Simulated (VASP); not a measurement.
Sn2Ir:

```
CELL_PARAMETERS angstrom
0.00000 3.18352 3.18352
3.18352 0.00000 3.18352
3.18352 3.18352 0.00000
ATOMIC_POSITIONS crystal
Sn 0.75000 0.75000 0.75000
Sn 0.25000 0.25000 0.25000
Ir 0.00000 0.00000 0.00000
```

The cell comes from a database or a generator and needn't be the stable form of this composition.

```yaml
Program: VASP 6.6.1
Task: relaxation of cell and atoms
Functional: PBE
Potentials_or_basis: VASP PAW PBE potentials, release 64 (Sn_d, Ir)
Cutoff: 600 eV
k_mesh: 6 × 6 × 6
Occupations: gaussian, width 0.1 eV
Spin: no spin polarisation
```

At the start: pressure 3.8 GPa; volume 21.51 Å³/atom.

Problem. How do energy, volume and symmetry change on relaxing?

Solution. Over 3 steps the energy falls by 7.9 meV/atom and the volume is 22.22 Å³/atom (+3.3 %); space group Fm-3m (No. 225, to 0.05 Å).

Step by step:
| step | energy change (eV) | largest force (eV/Å) | pressure (GPa) | volume (Å³) |
| --- | --- | --- | --- | --- |
| 1 | 0.0000 | 0.0000 | 3.77 | 64.53 |
| 2 | 0.0112 | 0.0000 | -3.92 | 69.37 |
| 3 | -0.0238 | 0.0000 | -0.02 | 66.65 |

Final structure:
```
Sn Ir
1.0
     0.00000    3.21798    3.21798
     3.21798    0.00000    3.21798
     3.21798    3.21798    0.00000
Sn Ir
2 1
Direct
  0.75000 0.75000 0.75000
  0.25000 0.25000 0.25000
  0.00000 0.00000 0.00000
```

The PBE cell relaxation behind this (3 atoms in its input) took 43 s on one MPI rank of Intel Xeon 6975P-C (Granite Rapids). Command: `mpirun -np 1 vasp_std > vasp.out`. The host was shared with other jobs, which can slow a run.
